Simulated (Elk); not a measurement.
**Density of states of TiPt3**

```xyz
4
Lattice="3.9245 0.0000 0.0000 0.0000 3.9245 0.0000 0.0000 0.0000 3.9245" Properties=species:S:1:pos:R:3 pbc="T T T"
Ti    0.0000    0.0000    0.0000
Pt    1.9623    1.9623    0.0000
Pt    1.9623    0.0000    1.9623
Pt    0.0000    1.9623    1.9623
```

The cell is the one relaxed in the Materials Project (mp-12107), not relaxed further here; entries there can be hypothetical.

No spin–orbit coupling, which matters for the heavy atoms here.

Level of theory: Elk 11.2.3 with local patches, DFT, PBE, all-electron APW+lo, Dirac cores, scalar-relativistic bands.

The runs use a Γ-centred 9×9×9 k mesh, Fermi–Dirac smearing of 0.0816 eV, R·Kmax = 8 on the mean sphere radius, lmax = 10, no spin polarisation; no run of a second program bears this one out, and levels, gaps and moments can depend on Elk's basis and start.

Task: Which of the resolved shells contributes most within 0.3 eV of the Fermi level?

Result: Ti d, with 49 % of all states there; Pt d follows with 31 %.

Task: Where is the centre of the filled Pt d states between -15 eV and the top of the filled states?

Result: -3.79 eV from the Fermi level.

Task: Tabulate the density of states.

Result: States per eV and cell, averaged over 0.4 eV, from -5.9 to 3.9 eV, with energies (bin centres) from the Fermi level; empty bins are left out. The partial columns, the largest 5 alone, are parts inside the muffin-tin spheres by angular momentum, or the part between the spheres (interstitial), summed over atoms of an element.
| E (eV) | total | Pt d | Ti d | interstitial | Pt p | Pt s |
| --- | --- | --- | --- | --- | --- | --- |
| -5.8 | 5.84 | 3.87 | 0.15 | 1.46 | 0.12 | 0.17 |
| -5.4 | 4.75 | 3.19 | 0.12 | 1.16 | 0.14 | 0.08 |
| -5.0 | 4.60 | 3.13 | 0.11 | 1.10 | 0.16 | 0.05 |
| -4.7 | 5.14 | 3.64 | 0.14 | 1.10 | 0.15 | 0.05 |
| -4.3 | 6.14 | 4.32 | 0.18 | 1.27 | 0.20 | 0.09 |
| -3.9 | 5.07 | 3.51 | 0.16 | 1.04 | 0.19 | 0.10 |
| -3.5 | 6.24 | 4.46 | 0.33 | 1.11 | 0.17 | 0.11 |
| -3.1 | 6.50 | 4.75 | 0.42 | 1.04 | 0.15 | 0.09 |
| -2.7 | 6.04 | 4.53 | 0.33 | 0.90 | 0.17 | 0.07 |
| -2.3 | 5.83 | 4.44 | 0.28 | 0.83 | 0.18 | 0.06 |
| -2.0 | 4.09 | 2.83 | 0.29 | 0.69 | 0.20 | 0.05 |
| -1.6 | 4.00 | 2.42 | 0.42 | 0.79 | 0.27 | 0.05 |
| -1.2 | 2.34 | 1.52 | 0.21 | 0.40 | 0.15 | 0.02 |
| -0.8 | 2.33 | 1.86 | 0.13 | 0.23 | 0.07 | 0.02 |
| -0.4 | 1.78 | 1.50 | 0.10 | 0.13 | 0.03 | 0.01 |
| 0.0 | 1.70 | 0.67 | 0.70 | 0.25 | 0.05 | 0.01 |
| 0.4 | 6.48 | 1.64 | 3.53 | 1.04 | 0.16 | 0.04 |
| 0.7 | 7.36 | 2.12 | 3.90 | 1.03 | 0.13 | 0.09 |
| 1.1 | 5.64 | 1.98 | 2.65 | 0.70 | 0.10 | 0.15 |
| 1.5 | 3.23 | 1.02 | 1.49 | 0.46 | 0.10 | 0.11 |
| 1.9 | 1.69 | 0.44 | 0.86 | 0.26 | 0.07 | 0.05 |
| 2.3 | 0.71 | 0.17 | 0.31 | 0.14 | 0.05 | 0.02 |
| 2.7 | 0.67 | 0.14 | 0.29 | 0.14 | 0.07 | 0.02 |
| 3.1 | 1.41 | 0.29 | 0.61 | 0.28 | 0.13 | 0.07 |
| 3.4 | 1.64 | 0.35 | 0.62 | 0.36 | 0.17 | 0.11 |
| 3.8 | 1.31 | 0.29 | 0.39 | 0.32 | 0.16 | 0.10 |

The Elk run behind this (4 atoms in its input) took 5.7 min of wall time on one thread of Arm Neoverse N1. The command was `OMP_NUM_THREADS=1 elk`. The host was shared with other jobs, which can slow a run.
